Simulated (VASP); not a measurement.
Here is a VASP 6.6.1 calculation.

INCAR

```
PREC     = Accurate       # precision mode
ENCUT    = 520            # plane-wave cutoff, eV
EDIFF    = 1E-6           # SCF threshold, eV
ISMEAR   = 0              # smearing method
SIGMA    = 0.15           # smearing width, eV
LREAL    = F              # projectors in reciprocal space
LASPH    = T              # aspherical terms in the spheres
NELM     = 100            # most SCF steps
ALGO     = Fast           # electronic algorithm
ISIF     = 2              # what is computed and relaxed
LWAVE    = F              # write WAVECAR
LCHARG   = F              # write CHGCAR
GGA      = PE             # functional
NBANDS   = 14             # bands
```

Contents of KPOINTS:

```
regular mesh
0
Gamma
  20 20 20
```

File POSCAR:

```
TiB
1.0
    0.0000000000      2.1010000000      2.1010000000
    2.1010000000      0.0000000000      2.1010000000
    2.1010000000      2.1010000000      0.0000000000
Ti B
1 1
Direct
    0.6675606470      0.7774797843      0.7774797843
    0.0000000000      0.0000000000      0.0000000000
```

Potentials or basis: VASP PAW PBE potentials, release 64 (Ti_sv, B).

Run with:

```console
$ cat potpaw_PBE.64/Ti_sv/POTCAR potpaw_PBE.64/B/POTCAR > POTCAR
$ mpirun -np 1 vasp_std > vasp.out
```

Predict the band gap on the k mesh.

none (metal or under the smearing width).

Estimate the pressure.

122.0 GPa.

Predict the largest force.

6.313 eV/Å.

Forces on the atoms (eV/Å):
```
Ti  -3.645  3.645  3.645
B    3.645 -3.645 -3.645
```

Caveat: the pressure on the cell as given is tens of GPa; forces of over 1 eV/Å show positions far from the minimum, so gaps and moduli don't describe the material at rest.

Timing: the PBE single point behind this (2 atoms in its input) needed 3.6 min (wall time) on one MPI rank of Intel Xeon Platinum 8559C (Emerald Rapids). The host was shared with other jobs, which can slow a run.
